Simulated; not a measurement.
# F interstitial in K2S, part 3 of 4

What does a F interstitial cost in K2S, and how do its neighbours move? It is set in a cell of 48 host atoms, in the charges 0, -1.

DFT PBE, scalar-relativistic, plane waves, PAW.

## 11. Relaxing the defect, charge 0

input.yaml reads:

```yaml
crystal:
  lattice:
    - [7.4620771295, 7.4620771295, 7.4620771295]
    - [-7.4620771295, 7.4620771295, -7.4620771295]
    - [-7.4620771295, -7.4620771295, 7.4620771295]
  atoms:
    - { symbol: K, position: [0.75, 0.0, 0.0], spin: 0.077 }
    - { symbol: K, position: [0.75, 0.75, 0.25] }
    - { symbol: K, position: [0.0, 0.75, 0.0] }
    - { symbol: K, position: [0.75, 0.5, 0.5] }
    - { symbol: K, position: [0.0, 0.5, 0.25] }
    - { symbol: K, position: [0.25, 0.5, 0.0] }
    - { symbol: K, position: [0.75, 0.25, 0.75] }
    - { symbol: K, position: [0.0, 0.25, 0.5] }
    - { symbol: K, position: [0.25, 0.25, 0.25] }
    - { symbol: K, position: [0.5, 0.25, 0.0], spin: 0.077 }
    - { symbol: K, position: [0.0, 0.0, 0.75] }
    - { symbol: K, position: [0.25, 0.0, 0.5] }
    - { symbol: K, position: [0.5, 0.0, 0.25], spin: 0.077 }
    - { symbol: K, position: [0.25, 0.75, 0.75], spin: 0.077 }
    - { symbol: K, position: [0.5, 0.75, 0.5] }
    - { symbol: K, position: [0.5, 0.5, 0.75] }
    - { symbol: K, position: [0.25, 0.0, 0.0], spin: 0.077 }
    - { symbol: K, position: [0.25, 0.75, 0.25] }
    - { symbol: K, position: [0.5, 0.75, 0.0], spin: 0.077 }
    - { symbol: K, position: [0.25, 0.5, 0.5] }
    - { symbol: K, position: [0.5, 0.5, 0.25] }
    - { symbol: K, position: [0.75, 0.5, 0.0] }
    - { symbol: K, position: [0.25, 0.25, 0.75] }
    - { symbol: K, position: [0.5, 0.25, 0.5] }
    - { symbol: K, position: [0.75, 0.25, 0.25], spin: 0.077 }
    - { symbol: K, position: [0.0, 0.25, 0.0] }
    - { symbol: K, position: [0.5, 0.0, 0.75], spin: 0.077 }
    - { symbol: K, position: [0.75, 0.0, 0.5] }
    - { symbol: K, position: [0.0, 0.0, 0.25] }
    - { symbol: K, position: [0.75, 0.75, 0.75] }
    - { symbol: K, position: [0.0, 0.75, 0.5] }
    - { symbol: K, position: [0.0, 0.5, 0.75] }
    - { symbol: S, position: [0.5, 0.75, 0.75] }
    - { symbol: S, position: [0.5, 0.5, 0.0] }
    - { symbol: S, position: [0.75, 0.5, 0.75] }
    - { symbol: S, position: [0.5, 0.25, 0.25] }
    - { symbol: S, position: [0.75, 0.25, 0.0], spin: 0.077 }
    - { symbol: S, position: [0.0, 0.25, 0.75] }
    - { symbol: S, position: [0.5, 0.0, 0.5] }
    - { symbol: S, position: [0.75, 0.0, 0.25], spin: 0.077 }
    - { symbol: S, position: [0.0, 0.0, 0.0] }
    - { symbol: S, position: [0.25, 0.0, 0.75], spin: 0.077 }
    - { symbol: S, position: [0.75, 0.75, 0.5] }
    - { symbol: S, position: [0.0, 0.75, 0.25] }
    - { symbol: S, position: [0.25, 0.75, 0.0], spin: 0.077 }
    - { symbol: S, position: [0.0, 0.5, 0.5] }
    - { symbol: S, position: [0.25, 0.5, 0.25] }
    - { symbol: S, position: [0.25, 0.25, 0.5] }
    - { symbol: F, position: [0.5, 0.0, 0.0], spin: 0.077 }
  host:
    lattice:
      - [0.0, 3.7310385647, 3.7310385647]
      - [3.7310385647, 0.0, 3.7310385647]
      - [3.7310385647, 3.7310385647, 0.0]
    atoms:
      - { symbol: K, position: [0.75, 0.75, 0.75] }
      - { symbol: K, position: [0.25, 0.25, 0.25] }
      - { symbol: S, position: [0.0, 0.0, 0.0] }
basis:
  ecutwfc: 420
  xc_grid: 2
kpoints:
  mp_grid: { grid: [2, 2, 2], shift: [0.5, 0.5, 0.5] }
hamiltonian:
  xc: pbe
scf:
  occupations: { method: gaussian, width: 0.01 }
output:
  forces: true
  stress: false
  eigenvalues: true
  populations: true
  charged_corrections:
    defect_position: [0.5, 0.0, 0.0]
    epsilon: [[6.3831, 0.0, 0.0], [0.0, 6.3831, 0.0], [0.0, 0.0, 6.3831]]
  write_density: true
  write_potential: true
  elf: true
  volumetric_format: npy
magnetization:
  spin_polarized: true
relax:
  adjacent_minimum: "off"
  f_tol: 0.025
  max_steps: 45
```

Run with:

```console
dft run input.yaml --threads 4 --pin off --max-ram 6144MiB --backend cpu --events-out ev --progress --plain --runs-dir out
```

Standard output, shortened:

```text
Warning: RAYON_NUM_THREADS=4 ignored (pool sized by the plan → 4); use --threads N
[...]
Pseudopotentials: kind: paw
Pseudopotential: K, paw, valence charge 9, recommended cutoff 420 eV (normal), K.paw
Pseudopotential: S, paw, valence charge 6, recommended cutoff 420 eV (normal), S.paw
Pseudopotential: F, paw, valence charge 7, recommended cutoff 420 eV (normal), F.paw
Functional definition: PBE
[...]
Crystal: 49 atoms, lattice volume = 1662.031 Å³
[...]
relax step   4: F+E_penalty+E_count = -64501.94393134 eV  Δ(F+E_penalty+E_count) = -5.615e-3 eV  max|allowed force component| = 1.500e-3 eV/Å  Δτ_max = 0.0190 Å  (14 SCF iters, accepted)
SCF converged after 14 iterations
Magnetization: 1.0000 μB (196.0000 up, 195.0000 down)
Absolute magnetization: 1.0270 μB (∫|ρ↑−ρ↓|, with the PAW one-centre terms)
Spin contamination: 0.0004 ħ² per cell (⟨S²⟩ above its minimum at these occupations)
```

## 12. The log goes on: F interstitial, charge +0, atoms relaxed at the host's cell

Output, continued, shortened:

```text
[...]
Free energy (F): -64501.943931 eV
[...]
E sigma→0 (E₀):  -64501.941111 eV
Entropy (-TS):   -0.005641 eV (-0.115 meV/atom)
Fermi energy:    2.458729 eV
[...]
--- Forces (eV/Å), atoms counted from 1 ---
  atom   1  K      0.00118334     0.00106544     0.00106544
  atom   2  K     -0.00026828     0.00033187    -0.00028405
  atom   3  K      0.00026828     0.00028405     0.00033187
  atom   4  K      0.00034712    -0.00032444    -0.00032444
[...]
    36      S      7.2160     0.0659
    37      S      7.2208     0.0460
    38      S      7.1904     0.0887
    39      S      7.2160     0.0659
    40      S      7.1904     0.0887
    41      S      7.2160     0.0659
    42      S      7.2208     0.0460
    43      S      7.2208     0.0460
    44      S      7.2160     0.0659
    45      S      7.1904     0.0887
    46      S      7.2208     0.0460
    47      S      7.2208     0.0460
    48      F      7.7828     0.0023
  spilling = 0.006282 (of n_electrons = 391.000000)
```

Run time: 9 min. Hardware: 4 threads of Arm Neoverse V1, shared host; peak memory 4.8 GiB.

Step by step:

```
step  energy from step 1 (eV/cell)  largest force component (eV/Å)
   1                        0.0000                          0.4525
   2                       -0.5922                          0.0963
   3                       -0.6526                          0.0545
   4                       -0.6583                          0.0015
```

Step 1 is the start.

The largest move, 0.24 Å, is shared by several atoms, K19 among them.

Total moment 1.00 μB. The largest moments inside atomic spheres (μB): S46 (0.07), S34 (0.07), S41 (0.07), S39 (0.07), S33 (0.05), S36 (0.05).

For the maps the cell is shifted so that the defect's site lies at its middle.

Density in a lattice plane of the grid's cell (edges 12.92 and 12.92 Å, at 0.492 of the third edge), which holds K and S and F.

Ten even steps from ' ' (0.00 e/Å³) to '@' (12.05 e/Å³):
```
          ..::                    ..::          
                                                
                                                
....                                            
--::                  ..--::                  ::
::                    ::--..                  ..
                                                
                                                
              ..                    ..          
            ----      ::@@::      ----..        
          ..::..      ..::        ::..          
                                                
                                                
....                    ::..                    
--::                  ::--::                  ::
::                                            ..
                                                
                                                
            ....                    ....        
          ::--::                  ::--::        
```
Columns run along the first of these edges and rows up along the second, over one cell in 24 and 20 even steps from the bottom left corner. Atoms in the plane (fractional): K at (0.73, 0.49), K at (1.00, 0.24), K at (0.25, 0.99), K at (0.50, 0.72), K at (0.27, 0.49), K at (0.50, 0.26), K at (0.75, 0.99), K at (0.00, 0.74), S at (0.50, 0.99), S at (0.76, 0.75), S at (0.00, 0.49), S at (0.24, 0.23), F at (0.50, 0.49).

ELF in the same plane.

Values, 12 rows by 12 columns:
```
0.01 0.01 0.39 0.76 0.05 0.82 0.85 0.46 0.39 0.58 0.06 0.13
0.49 0.19 0.01 0.00 0.12 0.22 0.05 0.05 0.25 0.81 0.82 0.14
0.59 0.69 0.01 0.01 0.01 0.40 0.77 0.57 0.80 0.03 0.86 0.33
0.64 0.04 0.07 0.01 0.01 0.62 0.86 0.04 0.76 0.84 0.45 0.38
0.80 0.79 0.15 0.33 0.40 0.01 0.25 0.16 0.03 0.33 0.06 0.25
0.03 0.84 0.08 0.73 0.85 0.36 0.52 0.47 0.81 0.70 0.13 0.82
0.86 0.49 0.14 0.74 0.04 0.32 0.58 0.01 0.66 0.65 0.10 0.82
0.26 0.19 0.26 0.75 0.68 0.02 0.75 0.44 0.01 0.01 0.12 0.13
0.56 0.45 0.83 0.09 0.82 0.51 0.63 0.58 0.01 0.00 0.01 0.62
0.76 0.09 0.85 0.86 0.45 0.16 0.24 0.06 0.07 0.01 0.01 0.39
0.01 0.20 0.21 0.22 0.19 0.29 0.80 0.78 0.08 0.52 0.20 0.01
0.00 0.01 0.59 0.58 0.50 0.82 0.01 0.84 0.38 0.56 0.68 0.01
```
Columns run along the first of these edges and rows up along the second, over one cell in 12 and 12 even steps from the bottom left corner. Atoms in the plane (fractional): K at (0.73, 0.49), K at (1.00, 0.24), K at (0.25, 0.99), K at (0.50, 0.72), K at (0.27, 0.49), K at (0.50, 0.26), K at (0.75, 0.99), K at (0.00, 0.74), S at (0.50, 0.99), S at (0.76, 0.75), S at (0.00, 0.49), S at (0.24, 0.23), F at (0.50, 0.49).

Both are smooth fields of the valence electrons: close to the nuclei they are not physical.

Spin density (up less down) in a lattice plane of the grid's cell (edges 12.92 and 12.92 Å, at 0.492 of the third edge), which holds K and S and F.

Ten even steps from '0' (0.00 e/Å³) to '9' (0.02 e/Å³):
```
000000100126961000000000
000000000123321000011000
000000000011100000122100
000000000000000011485100
010000000000000125043100
000000000000100138521000
000000000000000122110000
111100000000000011000001
443100000000000000000113
095100011001310011000149
462100000001100000001146
211000000000000000000112
000000111100000000000000
000001463100100000000000
000123272100000000000001
100158321000000000000000
000134210000111000000000
000111000001221100000000
000000000014962100000000
000001000125042100010000
```
Columns run along the first of these edges and rows up along the second, over one cell in 24 and 20 even steps from the bottom left corner. Atoms in the plane (fractional): K at (0.73, 0.49), K at (1.00, 0.24), K at (0.25, 0.99), K at (0.50, 0.72), K at (0.27, 0.49), K at (0.50, 0.26), K at (0.75, 0.99), K at (0.00, 0.74), S at (0.50, 0.99), S at (0.76, 0.75), S at (0.00, 0.49), S at (0.24, 0.23), F at (0.50, 0.49).

Outside the cores ELF peaks at 0.87 in the shell around S, 0.9 Å from S; 0.82 in the shell around F, 0.6 Å from F.

## 13. Relaxing the defect, charge -1


input.yaml reads:

```yaml
crystal:
  lattice:
    - [7.4620771295, 7.4620771295, 7.4620771295]
    - [-7.4620771295, 7.4620771295, -7.4620771295]
    - [-7.4620771295, -7.4620771295, 7.4620771295]
  atoms:
    - { symbol: K, position: [0.731150663, 3.232e-06, 3.232e-06] }
    - { symbol: K, position: [0.7491411328, 0.7486793043, 0.2491424941] }
    - { symbol: K, position: [-0.0004631897, 0.7508575059, -1.3612e-06] }
    - { symbol: K, position: [0.7513214914, 0.5004636299, 0.5004636299] }
    - { symbol: K, position: [0.0004631897, 0.5004618285, 0.2513206957] }
    - { symbol: K, position: [0.2508588672, 0.4995381715, 1.3612e-06] }
    - { symbol: K, position: [0.7491411328, 0.2491424941, 0.7486793043] }
    - { symbol: K, position: [0.0004631897, 0.2513206957, 0.5004618285] }
    - { symbol: K, position: [0.2486785086, 0.2491421385, 0.2491421385] }
    - { symbol: K, position: [0.5, 0.2311474311, -3.232e-06] }
    - { symbol: K, position: [-0.0004631897, -1.3612e-06, 0.7508575059] }
    - { symbol: K, position: [0.2508588672, 1.3612e-06, 0.4995381715] }
    - { symbol: K, position: [0.5, -3.232e-06, 0.2311474311] }
    - { symbol: K, position: [0.268849337, 0.7688525689, 0.7688525689] }
    - { symbol: K, position: [0.5, 0.7508578615, 0.4995363701] }
    - { symbol: K, position: [0.5, 0.4995363701, 0.7508578615] }
    - { symbol: K, position: [0.268849337, -3.232e-06, -3.232e-06] }
    - { symbol: K, position: [0.2508588672, 0.7508575059, 0.2513206957] }
    - { symbol: K, position: [0.5, 0.7688525689, 3.232e-06] }
    - { symbol: K, position: [0.2486785086, 0.4995363701, 0.4995363701] }
    - { symbol: K, position: [0.5, 0.5004636299, 0.2491421385] }
    - { symbol: K, position: [0.7491411328, 0.5004618285, -1.3612e-06] }
    - { symbol: K, position: [0.2508588672, 0.2513206957, 0.7508575059] }
    - { symbol: K, position: [0.5, 0.2491421385, 0.5004636299] }
    - { symbol: K, position: [0.731150663, 0.2311474311, 0.2311474311] }
    - { symbol: K, position: [0.0004631897, 0.2491424941, 1.3612e-06] }
    - { symbol: K, position: [0.5, 3.232e-06, 0.7688525689] }
    - { symbol: K, position: [0.7491411328, -1.3612e-06, 0.5004618285] }
    - { symbol: K, position: [0.0004631897, 1.3612e-06, 0.2491424941] }
    - { symbol: K, position: [0.7513214914, 0.7508578615, 0.7508578615] }
    - { symbol: K, position: [-0.0004631897, 0.7486793043, 0.4995381715] }
    - { symbol: K, position: [-0.0004631897, 0.4995381715, 0.7486793043] }
    - { symbol: S, position: [0.5, 0.7415121269, 0.7415121269] }
    - { symbol: S, position: [0.5, 0.5, 0.0] }
    - { symbol: S, position: [0.7499995075, 0.5, 0.7499995075] }
    - { symbol: S, position: [0.5, 0.2584878731, 0.2584878731] }
    - { symbol: S, position: [0.7584899005, 0.2584899005, 0.0] }
    - { symbol: S, position: [0.0, 0.25, 0.75] }
    - { symbol: S, position: [0.5, 0.0, 0.5] }
    - { symbol: S, position: [0.7584899005, 0.0, 0.2584899005] }
    - { symbol: S, position: [0.0, 0.0, 0.0] }
    - { symbol: S, position: [0.2415100995, 0.0, 0.7415100995] }
    - { symbol: S, position: [0.7499995075, 0.7499995075, 0.5] }
    - { symbol: S, position: [0.0, 0.75, 0.25] }
    - { symbol: S, position: [0.2415100995, 0.7415100995, 0.0] }
    - { symbol: S, position: [0.0, 0.5, 0.5] }
    - { symbol: S, position: [0.2500004925, 0.5, 0.2500004925] }
    - { symbol: S, position: [0.2500004925, 0.2500004925, 0.5] }
    - { symbol: F, position: [0.5, 0.0, 0.0] }
  host:
    lattice:
      - [0.0, 3.7310385647, 3.7310385647]
      - [3.7310385647, 0.0, 3.7310385647]
      - [3.7310385647, 3.7310385647, 0.0]
    atoms:
      - { symbol: K, position: [0.75, 0.75, 0.75] }
      - { symbol: K, position: [0.25, 0.25, 0.25] }
      - { symbol: S, position: [0.0, 0.0, 0.0] }
total_charge: -1
basis:
  ecutwfc: 420
  xc_grid: 2
kpoints:
  mp_grid: { grid: [2, 2, 2], shift: [0.5, 0.5, 0.5] }
hamiltonian:
  xc: pbe
scf:
  occupations: { method: gaussian, width: 0.01 }
output:
  forces: true
  stress: false
  eigenvalues: true
  charged_corrections:
    defect_position: [0.5, 0.0, 0.0]
    epsilon: [[6.3831, 0.0, 0.0], [0.0, 6.3831, 0.0], [0.0, 0.0, 6.3831]]
  write_density: true
  write_potential: true
  elf: true
  volumetric_format: npy
relax:
  adjacent_minimum: "off"
  f_tol: 0.025
  max_steps: 45
```

Run with:

```console
dft run input.yaml --threads 4 --pin off --max-ram 6144MiB --backend cpu --events-out ev --progress --plain --runs-dir out
```

Standard output, shortened:

```text
Warning: the atoms were moved onto the symmetric positions of the space group found under crystal.symmetry.tolerance 1.0e-5 (fractional; no operation is sought that the atoms, as they stand in a round, miss by more than twice it, and no atom is moved by as much as it), and the run uses [...]
Warning: RAYON_NUM_THREADS=4 ignored (pool sized by the plan → 4); use --threads N
[...]
[... 3 set-up lines as earlier in the session ...]
[...]
SCF converged after 3 iterations
Free energy (F): -64499.465649 eV
[...]
E sigma→0 (E₀):  -64499.465649 eV
Fermi energy:    3.877231 eV
[...]
--- Forces (eV/Å), atoms counted from 1 ---
  atom   1  K     -0.00028026    -0.00028026    -0.00028026
  atom   2  K     -0.00327301     0.00327301    -0.01027738
  atom   3  K      0.00327301     0.01027738     0.00327301
  atom   4  K      0.01027738    -0.00327301    -0.00327301
  atom   5  K      0.00327301    -0.01027738    -0.00327301
  atom   6  K     -0.00327301     0.01027738    -0.00327301
  atom   7  K     -0.00327301    -0.01027738     0.00327301
  atom   8  K      0.00327301    -0.00327301    -0.01027738
[...]
```

[end of part 3 of 4]
